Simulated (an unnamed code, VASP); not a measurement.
## CuO (Tenorite) in VASP and in the unnamed code

Contents of INCAR:

```
SYSTEM = CuO
PREC     = Accurate       ! precision mode
ENCUT    = 520            ! plane-wave cutoff, eV
EDIFF    = 1E-6           ! SCF threshold, eV
ISMEAR   = -1             ! smearing method
SIGMA    = 0.05           ! smearing width, eV
LREAL    = .FALSE.        ! projectors in reciprocal space
LASPH    = .TRUE.         ! aspherical terms in the spheres
NELM     = 60             ! most SCF steps
ALGO     = Normal         ! electronic algorithm
ISIF     = 2              ! what is computed and relaxed
LWAVE    = .FALSE.        ! write WAVECAR
LCHARG   = .FALSE.        ! write CHGCAR
GGA      = PS             ! functional
NBANDS   = 25             ! bands
```

Contents of KPOINTS:

```
regular mesh
0
G
  10 10 5
  0 0 0
```

File POSCAR:

```
CuO
1.0
    2.3289136198     -1.7019003246      0.0000000000
    2.3289136198      1.7019003246      0.0000000000
   -0.8547786486      0.0000000000      5.0254794206
Cu O
2 2
Direct
    0.4968000000      0.0032000000      0.5000000000
    0.0032000000      0.4968000000      0.0000000000
    0.4056000000      0.5714000000      0.7537000000
    0.5714000000      0.4056000000      0.2537000000
```

Contents of input.yaml:

```yaml
crystal:
  lattice:
    - [2.3289136198, -1.7019003246, 0.0]
    - [2.3289136198, 1.7019003246, 0.0]
    - [-0.8547786486, 0.0, 5.0254794206]
  atoms:
    - { symbol: Cu, position: [0.4968, 0.0032, 0.5] }
    - { symbol: Cu, position: [0.0032, 0.4968, 0.0] }
    - { symbol: O, position: [0.4056, 0.5714, 0.7537] }
    - { symbol: O, position: [0.5714, 0.4056, 0.2537] }
kpoints:
  mp_grid: { grid: [10, 10, 5] }
scf:
  occupations: { method: fermi_dirac, width: 0.05 }
hamiltonian:
  xc: pbesol
  pseudopotentials: { kind: all_electron, lapw: { basis_error: 0.002 } }
output:
  forces: true
  stress: true
  eigenvalues: true
```

Change from the starting cell: volume scaled by 0.98.

Alike in both runs: task single point; functional PBEsol; k mesh 10 × 10 × 5; occupations fermi-dirac, width 0.05 eV; no spin polarisation.

```csv
,VASP,unnamed code
version,VASP 6.6.1,unnamed code
potentials or method,"VASP PAW PBE potentials, release 64 (Cu, O)","all-electron LAPW, scalar-relativistic"
plane-wave cutoff (eV),520,see its input
```

|  | VASP | unnamed code | unnamed code less VASP |
| --- | --- | --- | --- |
| gap on the k mesh at the Fermi level (eV) | none | none | - |
| pressure (GPa) | 1.7 | 0.9 | -0.78 |
| largest component of the traceless stress (GPa) | 1.72 | 1.65 | -0.063 |
| rms of the force components (eV/Å) | 0.456 | 0.448 | -0.0085 |

Atom by atom the forces differ by 0.021 eV/Å (rms over components). A gap of «none» marks a metal or a gap that the smearing closes. The unnamed code ran all-electron here, so the differences hold the error of VASP's frozen core and of both bases.

Caveats: the run has no spin polarisation; semilocal functionals often make such compounds metallic where correlation or magnetic order opens a gap, which also shifts bond lengths; the PAW data sets were made with another functional, which shifts forces and pressure a little (VASP).

Run times:

- unnamed code: 106 s of wall time on 2 threads of an AMD EPYC 7R43 (Zen 3), started by `dft run input.yaml --threads 2 --pin off --max-ram 6144MiB --backend cpu --events-out ev --progress --plain --runs-dir out`.

Each time is that of a single run on a host shared with other jobs, which can slow it. A time includes anything else that the run computed. The unnamed code was a development build. These times show the scale of the cost.
